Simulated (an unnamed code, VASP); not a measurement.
One calculation of Cr, two programs

```
Cr
1.0
     2.48498    0.00000    0.00000
    -1.24249    2.15206    0.00000
     0.00000    0.00000    4.45577
Cr
2
Direct
  0.33333 0.66667 0.25000
  0.66667 0.33333 0.75000
```

This isn't the form of Cr at room conditions, which is bcc.

Alike in both runs: functional PBE; k mesh 21 × 21 × 10; occupations gaussian, width 0.1 eV; no spin polarisation.

The unnamed code relaxed the structure, and its values are those at the end. VASP's run is a single point on that final structure, the one shown.

|  | VASP | unnamed code |
| --- | --- | --- |
| version | VASP 6.6.1 | unnamed code |
| potentials or method | VASP PAW PBE potentials, release 64 (Cr_pv) | scalar-relativistic, plane waves, PAW |
| plane-wave cutoff (eV) | 520 | 420 |
| valence electrons in the cell | 24 | 28 |

```csv
,VASP,unnamed code,unnamed code less VASP
gap on the k mesh at the Fermi level (eV),none,none,-
pressure (GPa),-0.4,0.0,+0.46
```

A gap of «none» marks a metal or a gap that the smearing closes. The two sets of potentials don't hold the same shells in valence.

Caveats: the run has no spin polarisation. Spin polarisation is off, so any magnetic state and its effect on volume and gap are missing.

How long it took:

|  | unnamed code | VASP |
| --- | --- | --- |
| wall time | 28 s | not given |
| run on | 1 thread | 1 core |
| processor | Arm Neoverse V1 | Intel Xeon 6975P-C (Granite Rapids) |
| launch command | `dft run input.yaml --threads 1 --pin off --max-ram 2560MiB --backend cpu --events-out ev --progress --plain --runs-dir out` | `mpirun -np 1 vasp_std > vasp.out` |

Each run was timed once on a host shared with other jobs, which can slow it. The unnamed code's time covers its whole relaxation, of 4 steps. The unnamed code was a development build. These times show the scale of the cost.
